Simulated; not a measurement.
**BaAlGe: strain energy, fitted**

BaAlGe, P-6m2, a = 4.382 Å, c = 5.174 Å. The structure is a Materials Project entry; whether it is the stable form wasn't checked. The program: PBE, PAW, 420 eV, Γ-centred 12×12×8 mesh on 3 atoms, Gaussian smearing 0.10 eV; no spin polarisation. Series: equal strain along all axes, cell held, atoms fixed by symmetry; x is the strain in per cent. y is the free energy over the unstrained cell, V0 = 28.682 Å³/atom.

```
x (%) y (meV/atom)
 -3.0             ?
 -2.0         15.61
 -1.0          3.79
  0.0          0.00
  1.0          3.38
  2.0         13.01
  3.0         28.23
```

Task: Fit y = c2 x² + c3 x³ to the other rows, turn c2 into a modulus, and predict the missing energy.

Result: Least squares on the rows shown. y = 3.5907 x² − 0.15313 x³. In eV per unit strain² c2 is 35.91; the stiffness is B for this strain (E = 9/2 B V0 ε², shape held): 2 × 35.91 × 160.2 / (9 × 28.682) = 45 GPa. At x = -3.0 the fit asked for gives 36.45 meV/atom. The run gave 36.32 meV/atom, so the fit is 0.13 meV/atom too high, within twice the rms miss on the fitted rows (0.07 meV/atom).

Run times: 7 of the runs behind this (PBE single point; inputs of 3 atoms) took 13 to 15 s of wall time each (median 15 s), on one thread (processor not recorded). The program was a development build.
